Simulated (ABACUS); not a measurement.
CsH under changes of volume

One of the cells (32.401 Å³/atom); the others are scaled copies at fixed shape and fractional positions:

```xyz
2
Lattice="0.0000 3.1880 3.1880 3.1880 0.0000 3.1880 3.1880 3.1880 0.0000" Properties=species:S:1:pos:R:3 pbc="T T T"
Cs    0.0000    0.0000    0.0000
H     3.1880    3.1880    3.1880
```

* Program: ABACUS 3.10.1
* Functional: PBE
* Potentials or basis: PseudoDojo NC SR 0.4.1 PBE standard
* Cutoff: 993 eV
* Density cutoff: 3973 eV
* Basis: plane waves
* k mesh: 7 × 7 × 7
* Occupations: fermi-dirac, width 0.05 eV
* Spin: no spin polarisation

```csv
volume (Å³/atom),energy over the lowest point (meV/atom),pressure (GPa),gap on the mesh (eV)
30.457,7.62,0.9,2.51
31.105,4.34,0.7,2.54
31.753,2.03,0.5,2.56
32.401,0.61,0.2,2.58
33.049,0.00,0.1,2.59
33.697,0.12,-0.1,2.61
34.345,?,?,?
```

Q: What does the run at 34.345 Å³/atom give?

A: Energy over the lowest point 0.92 meV/atom; pressure -0.3 GPa; gap on the mesh 2.62 eV.

Worked out: A Birch-Murnaghan fit of order 3 (a polynomial in V^(-2/3)) to the other rows has its minimum at 33.26 Å³/atom with B0 = V·E''(V) = 9.0 GPa and B' = 3.8. It gives 0.91 meV/atom at 34.345 Å³/atom, against the run's 0.92, and -dE/dV = -0.3 GPa, against -0.3. A straight line through the other rows of the gap, of slope 0.948 eV per unit of ln V (its deformation potential), extrapolates to 2.63 eV, against the run's 2.62.

Energies are extrapolated to zero smearing.

Caveats: spin-orbit coupling is left out, which moves the levels of the heavy elements; an odd mesh through Γ misses points on the zone boundary, where band edges often lie.

Run times: 7 timed runs behind this (PBE equation of state; inputs of 2 atoms) took 3.9 to 4.6 s of wall time each (median 4 s), on 4 MPI ranks of Intel Xeon Platinum 8375C (Ice Lake). Launch command: `OMP_NUM_THREADS=1 mpirun -np 4 abacus > log`. The hosts were shared, so the times are rough.
